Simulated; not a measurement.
YCI (C2/m): electronic heat capacity and spin susceptibility from the density of states

Theory: DFT PBE+D3(BJ), scalar-relativistic, plane waves, PAW.

Plane waves to 420 eV, a k mesh through Γ of 10×10×4 on the computed 6-atom cell and Gaussian smearing (0.10 eV); no spin polarisation.

Relaxed cell: C2/m, a = 7.207 Å, b = 3.860 Å, c = 10.383 Å, α = 90.00°, β = 93.77°, γ = 90.00°, 6 atoms in the primitive cell. Whether it is the stable form of this composition wasn't checked.

The density of states at the Fermi level is 1.490 states/eV in the cell of 6 atoms (2 formula units; both spins, tetrahedra on a 15×15×6 mesh).

**Question.** What Sommerfeld coefficient and Pauli susceptibility does this give?

**Answer.** Per formula unit N(E_F) = 0.745 states/eV. γ = (π²/3) k_B² N(E_F) N_A = 2.357 mJ/(mol K²) per state/eV, so γ = 1.8 mJ/(mol K²), a mole of formula units. χ_P = μ_B² N(E_F) N_A = 3.23×10⁻⁵ emu/mol per state/eV gives 2.4×10⁻⁵ emu/mol. This is the bare band result: a measured γ of the same phase is as a rule larger by a factor 1 + λ from phonons and spin fluctuations, the spin part of χ is larger by the Stoner factor, and a measured χ also holds orbital and core terms. N(E_F) at one energy is sensitive to the mesh where the density of states has sharp peaks.

Spin-orbit coupling is left out, which matters for the bands of heavy elements.

Cost: the PBE+D3(BJ) single point behind this (6 atoms in its input) took 2.4 min on one thread (processor not recorded). The program was a development build.
